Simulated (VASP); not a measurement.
# ZnS (Wurtzite-2H) (P6_3mc) in VASP: a series of runs

The runs below take ZnS (Wurtzite-2H) through band structure, with HSE06, HSE03, PBE0.

Everything below comes from runs of VASP 6.6.1. Logs are shortened: lines on timing, memory, paths and dates and some standing lists are left out, and cuts for length are marked.

**The experiment to reproduce.**

From a printed reference work, monograph, for a bulk crystal of ZnS at 4 K: band gap 3.911 eV (direct).

The results are compared with them further down.

## (1) Starting point

It takes space group P6_3mc (No. 186, hexagonal). Conventional cell: a = 3.811 Å, b = 3.811 Å, c = 6.234 Å, α = 90.00°, β = 90.00°, γ = 120.00°. Zn (site symmetry 3m) has 4 S at 2.31 to 2.40 Å as nearest neighbours. Around S (site symmetry 3m) lie 4 Zn at 2.31 to 2.40 Å.

## (2) Band structure, HSE06

File POSCAR:

```
ZnS
1.0
    3.8110000000      0.0000000000      0.0000000000
   -1.9055000000      3.3004228138      0.0000000000
    0.0000000000      0.0000000000      6.2340000000
Zn S
2 2
Direct
    0.6666666667      0.3333333333      0.5000000000
    0.3333333333      0.6666666667      0.0000000000
    0.6666666667      0.3333333333      0.8850000000
    0.3333333333      0.6666666667      0.3850000000
```

File INCAR.step1:

```
SYSTEM = ZnS
ALGO = Normal
EDIFF = 1E-5
ENCUT = 520
GGA = PE
ISIF = 2
ISMEAR = 0
KPAR = 4
LASPH = .TRUE.
LCHARG = .FALSE.
LREAL = .FALSE.
LWAVE = .TRUE.
NELM = 60
PREC = Accurate
SIGMA = 0.02
```

File INCAR.step2:

```
SYSTEM = ZnS
ALGO = Normal
EDIFF = 1E-7
ENCUT = 520
GGA = PE
HFSCREEN = 0.2
ISIF = 2
ISMEAR = 0
ISTART = 1
KPAR = 4
LASPH = .TRUE.
LCHARG = .FALSE.
LHFCALC = .TRUE.
LREAL = .FALSE.
LWAVE = .FALSE.
NELM = 60
PREC = Accurate
PRECFOCK = Fast
SIGMA = 0.02
```

File KPOINTS:

```
k-points
0
G
  6 6 4
  0 0 0
```

File KPOINTS_OPT:

```
path GMKGALHA,LM,KH
8
line-mode
reciprocal
 0.0000000000  0.0000000000  0.0000000000  G
 0.5000000000  0.0000000000  0.0000000000  M

 0.5000000000  0.0000000000  0.0000000000  M
 0.3333333333  0.3333333333  0.0000000000  K

 0.3333333333  0.3333333333  0.0000000000  K
 0.0000000000  0.0000000000  0.0000000000  G

 0.0000000000  0.0000000000  0.0000000000  G
 0.0000000000  0.0000000000  0.5000000000  A

 0.0000000000  0.0000000000  0.5000000000  A
 0.5000000000  0.0000000000  0.5000000000  L

 0.5000000000  0.0000000000  0.5000000000  L
 0.3333333333  0.3333333333  0.5000000000  H

 0.3333333333  0.3333333333  0.5000000000  H
 0.0000000000  0.0000000000  0.5000000000  A

 0.5000000000  0.0000000000  0.5000000000  L
 0.5000000000  0.0000000000  0.0000000000  M

 0.3333333333  0.3333333333  0.0000000000  K
 0.3333333333  0.3333333333  0.5000000000  H
```

Potentials or basis: VASP PAW PBE potentials, release 64 (Zn, S).

The run is started by

```sh
$ cat potpaw_PBE.64/Zn/POTCAR potpaw_PBE.64/S/POTCAR > POTCAR
$ cp INCAR.step1 INCAR
$ mpirun -np 4 vasp_std > vasp.out
$ cp INCAR.step2 INCAR
$ mpirun -np 4 vasp_std > vasp.out
```

OUTCAR:

```text
SYSTEM = ZnS
   EDIFF = 1E-7
   ENCUT = 520
   GGA = PE
   HFSCREEN = 0.2
   ISIF = 2
   ISMEAR = 0
   ISTART = 1
   LASPH = .TRUE.
   LHFCALC = .TRUE.
   LREAL = .FALSE.
   NELM = 60
   PREC = Accurate
   PRECFOCK = Fast

 ion  position               nearest neighbor table
   1  0.667  0.333  0.500-   4 2.31   4 2.31   4 2.31   3 2.40
   2  0.333  0.667  0.000-   3 2.31   3 2.31   3 2.31   4 2.40
   3  0.667  0.333  0.885-   2 2.31   2 2.31   2 2.31   1 2.40
   4  0.333  0.667  0.385-   1 2.31   1 2.31   1 2.31   2 2.40

  LATTYP: Found a hexagonal cell.
 ALAT       =     3.8110000000
 C/A-ratio  =     1.6357911309

  Lattice vectors:

 A1 = (   3.8110000000,   0.0000000000,   0.0000000000)
 A2 = (  -1.9055000000,   3.3004228138,   0.0000000000)
 A3 = (   0.0000000000,   0.0000000000,   6.2340000000)

Analysis of symmetry for initial positions (statically):
=====================================================================
 Subroutine PRICEL returns:
 Original cell was already a primitive cell.

 Routine SETGRP: Setting up the symmetry group for a
 hexagonal supercell.

 Subroutine GETGRP returns: Found 12 space group operations
 (whereof  6 operations were pure point group operations)
 out of a pool of 24 trial point group operations.

The static configuration has the point symmetry C_3v.
 The point group associated with its full space group is C_6v.

Analysis of symmetry for dynamics (positions and initial velocities):
=====================================================================
 Subroutine PRICEL returns:
 Original cell was already a primitive cell.

 Routine SETGRP: Setting up the symmetry group for a
 hexagonal supercell.

 Subroutine GETGRP returns: Found 12 space group operations
 (whereof  6 operations were pure point group operations)
 out of a pool of 24 trial point group operations.

The dynamic configuration has the point symmetry C_3v.
 The point group associated with its full space group is C_6v.

 Subroutine INISYM returns: Found 12 space group operations
 (whereof  6 operations are pure point group operations),
 and found     1 'primitive' translations

----------------------------------------------------------------------------------------

                                     Primitive cell

  volume of cell :      78.4107

  direct lattice vectors                    reciprocal lattice vectors
     3.811000000  0.000000000  0.000000000     0.262398321  0.151495741  0.000000000
    -1.905500000  3.300422814  0.000000000     0.000000000  0.302991482  0.000000000
     0.000000000  0.000000000  6.234000000     0.000000000  0.000000000  0.160410651

  length of vectors
     3.811000000  3.811000000  6.234000000     0.302991482  0.302991482  0.160410651

  position of ions in fractional coordinates (direct lattice)
     0.666666667  0.333333333  0.500000000
     0.333333333  0.666666667  0.000000000
     0.666666667  0.333333333  0.885000000
     0.333333333  0.666666667  0.385000000

  ion indices of the primitive-cell ions
   primitive index   ion index
                 1           1
                 2           2
                 3           3
                 4           4

----------------------------------------------------------------------------------------

 KPOINTS: k-points

Automatic generation of k-mesh.
 Grid dimensions read from file:
 generate k-points for:    6    6    4

 Generating k-lattice:

  Cartesian coordinates                     Fractional coordinates (reciprocal lattice)
     0.043733053  0.025249290  0.000000000     0.166666667  0.000000000  0.000000000
     0.000000000  0.050498580  0.000000000     0.000000000  0.166666667  0.000000000
     0.000000000  0.000000000  0.040102663     0.000000000  0.000000000  0.250000000

  Length of vectors
     0.050498580  0.050498580  0.040102663

  Shift w.r.t. Gamma in fractional coordinates (k-lattice)
     0.000000000  0.000000000  0.000000000

 Subroutine IBZKPT returns following result:
 ===========================================

 Found     21 irreducible k-points:

 Following reciprocal coordinates:
            Coordinates               Weight
  0.000000  0.000000  0.000000      1.000000
  0.166667 -0.000000  0.000000      6.000000
  0.333333  0.000000  0.000000      6.000000
  0.500000  0.000000  0.000000      3.000000
  0.166667  0.166667  0.000000      6.000000
  0.333333  0.166667  0.000000     12.000000
[... 13 lines left out ...]
  0.333333  0.166667  0.500000     12.000000
  0.333333  0.333333  0.500000      2.000000
   k-points           NKPTS =     21   k-points in BZ     NKDIM =    144   number of bands    NBANDS=     22
   number of dos      NEDOS =    301   number of ions     NIONS =      4
   total plane-waves  NPLWV =  37632
   dimension x,y,z NGX =    28 NGY =   28 NGZ =   48
   dimension x,y,z NGXF=    56 NGYF=   56 NGZF=   96
   ions per type =               2   2
   NGX,Y,Z   is equivalent  to a cutoff of  12.21, 12.21, 12.80 a.u.
   NGXF,Y,Z  is equivalent  to a cutoff of  24.43, 24.43, 25.60 a.u.
 SYSTEM =  ZnS
   PREC   = accura    normal or accurate (medium, high low for compatibility)
   ISTART =      1    job   : 0-new  1-cont  2-samecut
   ICHARG =      0    charge: 1-file 2-atom 10-const
   ISPIN  =      1    spin polarized calculation?
   LNONCOLLINEAR =      F non collinear calculations
   LSORBIT =      F    spin-orbit coupling
   LASPH  =      T    aspherical Exc in radial PAW
   ENCUT  =  520.0 eV  38.22 Ry    6.18 a.u.   7.09  7.09 11.59*2*pi/ulx,y,z
   NELM   =     60;   NELMIN=  2; NELMDL=  0     # of ELM steps
   EDIFF  = 0.1E-06   stopping-criterion for ELM
   LREAL  =      F    real-space projection
   EDIFFG = 0.1E-05   stopping-criterion for IOM
   NSW    =      0    number of steps for IOM
   IBRION =     -1    ionic relax: 0-MD 1-quasi-New 2-CG
   NFREE  =      0    steps in history (QN), initial steepest desc. (CG)
   ISIF   =      2    stress and relaxation
   ISYM   =      3    0-nonsym 1-usesym 2-fastsym
   POTIM  = 0.5000    time-step for ionic-motion
   TEBEG  =    0.0;   TEEND  =   0.0 temperature during run
   PSTRESS=    0.0 pullay stress
   NELECT =      36.0000    total number of electrons
   NUPDOWN=      -1.0000    fix difference up-down
   EMIN   =  10.00;   EMAX   =-10.00  energy-range for DOS
   EFERMI =   0.00;   METHOD = LEGACY
   ISMEAR =     0;   SIGMA  =   0.02  broadening in eV -4-tet -1-fermi 0-gaus
   EFERMI_NEDOS =   21; number of points for ismear=-14 and -15
   IALGO  =     38    algorithm
   IMIX   =      1    mixing-type and parameters
     AMIX     =   0.40;   BMIX     =  1.00
     AMIX_MAG =   1.60;   BMIX_MAG =  1.00
  volume/ion in A,a.u.               =      19.60       132.29
  Fermi-wavevector in a.u.,A,eV,Ry     =   1.262943  2.386617 21.701647  1.595026
  Thomas-Fermi vector in A             =   2.396326
   LORBIT       =      0    0 simple, 1 ext, 2 COOP (PROOUT), +10 PAW based schemes
   GGA     = PE    functional components
   LHFCALC =     T    Hartree Fock is set to
   PRECFOCK=fast      Normal, Fast or Accurate (Low or Medium for compatibility)
   ENCUT4O =  -1.0   cutoff for four orbital integrals eV
   NKREDX  =     1    reduce k-point grid by
   NKREDY  =     1    reduce k-point grid by
   NKREDZ  =     1    reduce k-point grid by
   AEXX    =    0.2500 exact exchange contribution
   HFSCREEN=    0.2000 screening length (either q_TF or 0.3 A-1)
   HFSCREENC=   0.2000 screening length for correlation (either q_TF or 0.3 A-1)
   ENCUTFOCK=  -1.0 apply spherical cutoff to Coloumb kernel
   IVDW    =     0    specifies the selected vdW correction
   LEPSILON=     F    determine dielectric tensor
   LRPA    =     F    only Hartree local field effects (RPA)
 non-spin polarized calculation
 Gauss-broadening in eV      SIGMA  =   0.02
  energy-cutoff  :      520.00
  volume of cell :       78.41
 maximum number of plane-waves:      2133
  NGX = 16; NGY = 16; NGZ = 28

 number of electron      35.9999977 magnetization

 Free energy of the ion-electron system (eV)
  ---------------------------------------------------
  ext. energy  EPLUGINS =         0.00000000
  ---------------------------------------------------
  free energy    TOTEN  =       -16.75486373 eV

  energy without entropy =      -16.75486373  energy(sigma->0) =      -16.75486373

 E-fermi :   1.5430     XC(G=0):  -7.9755

 val. band max:        1.4427578546   @ k =   0.0000   0.0000   0.0000
 cond. band min:       4.9177396472   @ k =   0.0000   0.0000   0.0000
 fundamental gap:      3.4749817925
 Fermi energy:         1.5429673717

 k-point     1 :       0.0000    0.0000    0.0000
  band No.  band energies     occupation
      1     -12.9592      2.00000
      2     -11.9751      2.00000
      3      -6.4476      2.00000
      4      -6.4476      2.00000
      5      -6.3946      2.00000
      6      -6.3842      2.00000
[... 14 lines left out ...]
     21       9.0230      0.00000
     22       9.0230      0.00000

 k-point     2 :       0.1667   -0.0000    0.0000
  band No.  band energies     occupation
      1     -12.7598      2.00000
      2     -11.8660      2.00000
      3      -6.4343      2.00000
      4      -6.4083      2.00000
      5      -6.3667      2.00000
      6      -6.3390      2.00000
[... 14 lines left out ...]
     21       8.5142      0.00000
     22       9.5395      0.00000

 k-point     3 :       0.3333    0.0000    0.0000
  band No.  band energies     occupation
      1     -12.2850      2.00000
      2     -11.6701      2.00000
      3      -6.3801      2.00000
      4      -6.3426      2.00000
      5      -6.2678      2.00000
      6      -6.2265      2.00000
[... 14 lines left out ...]
     21       8.2460      0.00000
     22       9.5861      0.00000
[... 401 lines left out ...]
 k-point    20 :       0.3333    0.1667    0.5000
  band No.  band energies     occupation
      1     -11.7872      2.00000
      2     -11.7872      2.00000
      3      -6.3046      2.00000
      4      -6.3046      2.00000
      5      -6.2486      2.00000
      6      -6.2486      2.00000
[... 14 lines left out ...]
     21       8.5596      0.00000
     22       8.5596      0.00000

 k-point    21 :       0.3333    0.3333    0.5000
  band No.  band energies     occupation
      1     -11.6891      2.00000
      2     -11.6891      2.00000
      3      -6.2552      2.00000
      4      -6.2552      2.00000
      5      -6.2539      2.00000
      6      -6.2539      2.00000
[... 14 lines left out ...]
     21       9.0598      0.00000
     22       9.0598      0.00000

------------------------ aborting loop because EDIFF is reached ----------------------------------------

  FORCE on cell =-STRESS in cart. coord.  units (eV):
  Direction    XX          YY          ZZ          XY          YZ          ZX
  --------------------------------------------------------------------------------------
  -------------------------------------------------------------------------------------
  Total        1.1981308      1.1981308      0.0933650      0.0000000      0.0000000     -0.0000000
  in kB       24.4815820     24.4815820      1.9077407      0.0000000      0.0000000     -0.0000000
  external PRESSURE =      16.9569682 kB  Pullay stress =       0.0000000 kB

 VOLUME and BASIS-vectors are now :
 -----------------------------------------------------------------------------
  energy-cutoff  :      520.00
  volume of cell :       78.41
      direct lattice vectors                 reciprocal lattice vectors
     3.811000000  0.000000000  0.000000000     0.262398321  0.151495741  0.000000000
    -1.905500000  3.300422814  0.000000000     0.000000000  0.302991482  0.000000000
     0.000000000  0.000000000  6.234000000     0.000000000  0.000000000  0.160410651

 POSITION                                       TOTAL-FORCE (eV/Angst)
 -----------------------------------------------------------------------------------
      1.90550      1.10014      3.11700        -0.000000      0.000000      0.328201
     -0.00000      2.20028      0.00000         0.000000      0.000000      0.328201
      1.90550      1.10014      5.51709        -0.000000     -0.000000     -0.328201
     -0.00000      2.20028      2.40009        -0.000000      0.000000     -0.328201
 -----------------------------------------------------------------------------------
    total drift:                                0.000001     -0.000002      0.000268

  FREE ENERGIE OF THE ION-ELECTRON SYSTEM (eV)
  ---------------------------------------------------
  free  energy   TOTEN  =       -16.7548637275 eV

  energy  without entropy=      -16.7548637275  energy(sigma->0) =      -16.75486373
```

It took 1.5 h on 4 MPI ranks of AMD EPYC 7R13 (Zen 3), shared host; peak memory 0.43 GiB.

Results:

```yaml
Free_energy: -16.7549 eV
Pressure: 1.7 GPa
Largest_force: 0.328 eV/Å
Band_gap_on_the_k_mesh: 3.47 eV, direct
Band_gap_along_the_path: 3.47 eV, direct
```

Forces in eV/Å, atoms in the order of the input:
```
Zn   0.000  0.000  0.328
Zn   0.000  0.000  0.328
S    0.000  0.000 -0.328
S    0.000  0.000 -0.328
```

Stress tensor (GPa, compression positive):
```
2.45 0.00 0.00
0.00 2.45 0.00
0.00 0.00 0.19
```

Levels at the corners of the path, in eV from the valence-band top:
| point | band 15 | band 16 | band 17 | band 18 | band 19 | band 20 | band 21 | band 22 |
| --- | --- | --- | --- | --- | --- | --- | --- | --- |
| Γ | -0.94 | -0.03 | -0.03 | 0.00 | 3.47 | 4.24 | 7.58 | 7.60 |
| M | -3.37 | -2.41 | -1.67 | -1.05 | 4.74 | 5.56 | 6.25 | 8.40 |
| M | -3.37 | -2.41 | -1.67 | -1.05 | 4.74 | 5.56 | 6.25 | 8.40 |
| K | -4.15 | -2.40 | -2.38 | -2.38 | 5.48 | 7.42 | 7.42 | 9.12 |
| K | -4.15 | -2.40 | -2.38 | -2.38 | 5.48 | 7.42 | 7.42 | 9.10 |
| Γ | -0.94 | -0.03 | -0.03 | 0.00 | 3.47 | 4.24 | 7.58 | 7.60 |
| Γ | -0.94 | -0.03 | -0.03 | 0.00 | 3.47 | 4.24 | 7.58 | 7.63 |
| A | -0.50 | -0.50 | -0.50 | -0.50 | 4.79 | 4.79 | 8.02 | 8.05 |
| A | -0.50 | -0.50 | -0.50 | -0.50 | 4.79 | 4.79 | 8.02 | 8.04 |
| L | -1.78 | -1.78 | -1.63 | -1.63 | 4.75 | 4.75 | 6.34 | 6.34 |
| L | -1.78 | -1.78 | -1.63 | -1.63 | 4.75 | 4.75 | 6.34 | 6.34 |
| H | -3.36 | -3.36 | -1.33 | -1.33 | 5.78 | 5.78 | 7.62 | 7.62 |
| H | -3.36 | -3.36 | -1.33 | -1.33 | 5.78 | 5.78 | 7.62 | 7.62 |
| A | -0.50 | -0.50 | -0.50 | -0.50 | 4.79 | 4.79 | 8.02 | 8.03 |
| L | -1.78 | -1.78 | -1.63 | -1.63 | 4.75 | 4.75 | 6.34 | 6.34 |
| M | -3.37 | -2.41 | -1.67 | -1.05 | 4.74 | 5.56 | 6.25 | 8.40 |
| K | -4.15 | -2.40 | -2.38 | -2.38 | 5.48 | 7.42 | 7.42 | 9.11 |
| H | -3.36 | -3.36 | -1.33 | -1.33 | 5.78 | 5.78 | 7.62 | 7.62 |

Caveat: the PAW data sets were made with another functional, which shifts forces and pressure a little.

[end of part 1 of 2]
